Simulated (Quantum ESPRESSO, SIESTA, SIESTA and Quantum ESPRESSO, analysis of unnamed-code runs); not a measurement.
# MgS (F-43m):V_S, a ladder of methods on one cell (SIESTA and Quantum ESPRESSO)

We place the charge-transition levels of V_S in MgS (F-43m) with atom-centred orbitals, then repeat the energies at other levels of method to see what holds. Model: a cell of 54 host atoms with 1 S taken out.

Calculated with SIESTA and Quantum ESPRESSO; SIESTA numerical-orbital DFT, PBEsol, DZP basis, PseudoDojo 0.4.1 potentials converted to PSML; charged supercells in a uniform background, point-charge correction with alignment at far sites.

The structure was built from a prototype and need not be the compound's stable phase.

**1. The starting structure**

The cell holds 53 atoms: 27 Mg and 26 S. Cell: a = 12.138 Å, b = 12.138 Å, c = 12.138 Å, α = 60.0°, β = 60.0°, γ = 60.0°. It derives from MgS (space group F-43m). Nearest the centre at fractional (0.417, 0.417, 0.417): Mg28 at 2.48 Å, Mg44 at 2.48 Å, Mg32 at 2.48 Å, Mg27 at 2.48 Å, S31 at 4.04 Å, S43 at 4.04 Å, S12 at 4.04 Å, S24 at 4.04 Å.

Structure file:

```
CELL_PARAMETERS angstrom
0.00584 8.58304 8.58304
8.58304 0.00584 8.58304
8.58304 8.58304 0.00584
ATOMIC_POSITIONS crystal
Mg 0.00001 0.00001 0.00001
S 0.08332 0.08332 0.08332
Mg 0.00001 0.00001 0.33334
S 0.08332 0.08332 0.41665
Mg 0.00001 0.00001 0.66668
S 0.08332 0.08332 0.74999
Mg 0.00001 0.33334 0.00001
S 0.08332 0.41665 0.08332
Mg 0.00001 0.33334 0.33334
S 0.08332 0.41665 0.41665
Mg 0.00001 0.33334 0.66668
S 0.08332 0.41665 0.74999
Mg 0.00001 0.66668 0.00001
S 0.08332 0.74999 0.08332
Mg 0.00001 0.66668 0.33334
S 0.08332 0.74999 0.41665
Mg 0.00001 0.66668 0.66668
S 0.08332 0.74999 0.74999
Mg 0.33334 0.00001 0.00001
S 0.41665 0.08332 0.08332
Mg 0.33334 0.00001 0.33334
S 0.41665 0.08332 0.41665
Mg 0.33334 0.00001 0.66668
S 0.41665 0.08332 0.74999
Mg 0.33334 0.33334 0.00001
S 0.41665 0.41665 0.08332
Mg 0.33334 0.33334 0.33334
Mg 0.33334 0.33334 0.66668
S 0.41665 0.41665 0.74999
Mg 0.33334 0.66668 0.00001
S 0.41665 0.74999 0.08332
Mg 0.33334 0.66668 0.33334
S 0.41665 0.74999 0.41665
Mg 0.33334 0.66668 0.66668
S 0.41665 0.74999 0.74999
Mg 0.66668 0.00001 0.00001
S 0.74999 0.08332 0.08332
Mg 0.66668 0.00001 0.33334
S 0.74999 0.08332 0.41665
Mg 0.66668 0.00001 0.66668
S 0.74999 0.08332 0.74999
Mg 0.66668 0.33334 0.00001
S 0.74999 0.41665 0.08332
Mg 0.66668 0.33334 0.33334
S 0.74999 0.41665 0.41665
Mg 0.66668 0.33334 0.66668
S 0.74999 0.41665 0.74999
Mg 0.66668 0.66668 0.00001
S 0.74999 0.74999 0.08332
Mg 0.66668 0.66668 0.33334
S 0.74999 0.74999 0.41665
Mg 0.66668 0.66668 0.66668
S 0.74999 0.74999 0.74999
```

Known beforehand: the electronic dielectric constant, 4.18, and the static one, 6.72, from a response run on this crystal (DFPT, PBEsol, Quantum ESPRESSO) at that run's own cell.

The cell's shortest repeat is 12.1 Å.

The primitive cell was relaxed at this level beforehand, to 46.79 Å³.

The defect-free supercell was relaxed beforehand, from displaced atoms: they ended at most 0.00 Å from the sites they started about, so the symmetric structure holds.

**2. Band edges**

Levels are counted from the valence top, which comes from the unit cell, dense mesh; the energy of the host comes from the defect-free supercell at the defects' own k-points, so that the host's part of the sampling error cancels.

Input file host.fdf:

```
SystemName                      MgS
SystemLabel                     host
NumberOfSpecies                 2
NumberOfAtoms                   2
%block ChemicalSpeciesLabel
  1   12 Mg
  2   16 S
%endblock ChemicalSpeciesLabel
LatticeConstant                 1.0 Ang
%block LatticeVectors
     0.001947000     2.861012000     2.861012000
     2.861012000     0.001947000     2.861012000
     2.861012000     2.861012000     0.001947000
%endblock LatticeVectors
AtomicCoordinatesFormat         Fractional
%block AtomicCoordinatesAndAtomicSpecies
     0.000032495     0.000032495     0.000032495  1
     0.249959687     0.249959687     0.249959687  2
%endblock AtomicCoordinatesAndAtomicSpecies
%block kgrid.MonkhorstPack
   10   0   0  0.00
    0  10   0  0.00
    0   0  10  0.00
%endblock kgrid.MonkhorstPack
XC.Functional                   GGA
XC.Authors                      PBEsol
PAO.BasisSize                   DZP
PAO.EnergyShift                 0.005 Ry
Mesh.Cutoff                     300 Ry
OccupationFunction              FD
ElectronicTemperature           0.01 eV
MaxSCFIterations                150
SCF.MustConverge                true
SCF.Mixer.Method                Pulay
SCF.Mixer.Weight                0.2
SCF.Mixer.History               10
SCF.DM.Tolerance                1.0e-4
SCF.H.Tolerance                 1.0e-3 eV
WriteForces                     true
Charge.Mulliken                 end
```

The run is started by

```bash
OMP_NUM_THREADS=1 siesta host.fdf > host.out
```

What it wrote:

```text
Version         : 5.4.2

                           ***********************
                           *  WELCOME TO SIESTA  *
                           ***********************

[...]
reinit: Reading from file host.fdf

reinit: -----------------------------------------------------------------------
reinit: System Name: MgS
reinit: -----------------------------------------------------------------------
reinit: System Label: host
reinit: -----------------------------------------------------------------------

initatom: Reading input for the pseudopotentials and atomic orbitals ----------
Species number:   1 Atomic number:   12 Label: Mg
Species number:   2 Atomic number:   16 Label: S

[... pseudopotential checks and orbital generation ...]

prinput: Basis input

PAO.BasisType split

%block ChemicalSpeciesLabel
    1   12 Mg                      # Species index, atomic number, species label
    2   16 S                       # Species index, atomic number, species label
%endblock ChemicalSpeciesLabel

%block PAO.Basis                 # Define Basis set
# WARNING: This information might be incomplete!
[...]
(Free)E + p*V (eV/cell)    -1915.3318
Target enthalpy (eV/cell)    -1915.3407
[...]
siesta: Final energy (eV):
siesta:  Band Struct. =    -526.669100
siesta:       Kinetic =    1022.126863
siesta:       Hartree =     689.959562
siesta:         Exch. =    -276.587176
siesta:         Corr. =     -21.174550
siesta:   Exch.-corr. =    -297.761726
siesta:  Ion-electron =   -2569.359270
siesta:       Ion-ion =    -760.306137
siesta:         Total =   -1915.340707
siesta:         Fermi =      -3.230885
[...]
siesta: Stress tensor (static) (eV/Ang**3):
siesta:    -0.000190   -0.000254   -0.000254
siesta:    -0.000254   -0.000190   -0.000254
siesta:    -0.000254   -0.000254   -0.000190
[...]
siesta: Cell volume =         46.789185 Ang**3
[...]
siesta: Pressure (static):
siesta:                Solid            Molecule  Units
siesta:           0.00000207          0.00000229  Ry/Bohr**3
siesta:           0.00018994          0.00021007  eV/Ang**3
siesta:           0.30431610          0.33657071  kBar
[...]
mulliken: Qtot =       16.000

Mulliken Atomic Populations:
Atom #   charge [q] valence [e]  Species
     1     0.676985    9.323015  Mg
     2    -0.676985    6.676985  S
 Total     0.000000

Job completed
```

Run time: 16 s. Hardware: 1 MPI rank of Intel Xeon Platinum 8259CL at 2.50GHz (Skylake/Cascade Lake), shared host; peak memory 0.18 GiB.

The gap at this level is 3.19 eV.

Test of the sampling: at one point at (¼, ¼, ¼) the host's energy lies 25 meV an atom above its value on the primitive cell's dense mesh, a warning that formation energies at this sampling may be off by tenths of an eV.

(Continued in part 2 of 6.)

[Logs are printed without paths, hosts, clocks, repeated set-up lines and the standing remarks that a program may print on its own settings, such as how far it seeks lower states.]

[Hosts, paths, dates, database ids (printed as entryN), source tags and the programs' standing remarks are cut or masked in the printed files.]

[For some hosts the program warned that the k-mesh of the response run may be too coarse for force constants and the static dielectric constant; such warnings are not shown here.]

[Charge tables in the logs are Mulliken or Hirshfeld populations, whose sizes and signs can differ; where basis functions stand at a vacancy, SIESTA counts their charge against the missing atom's valence.]

[In relaxation paths of CP2K, step 0 can be the structure after the first move, since the trajectory file begins there, and the last row can be the final structure solved once more.]

[This study's Quantum ESPRESSO runs used version 7.5.]
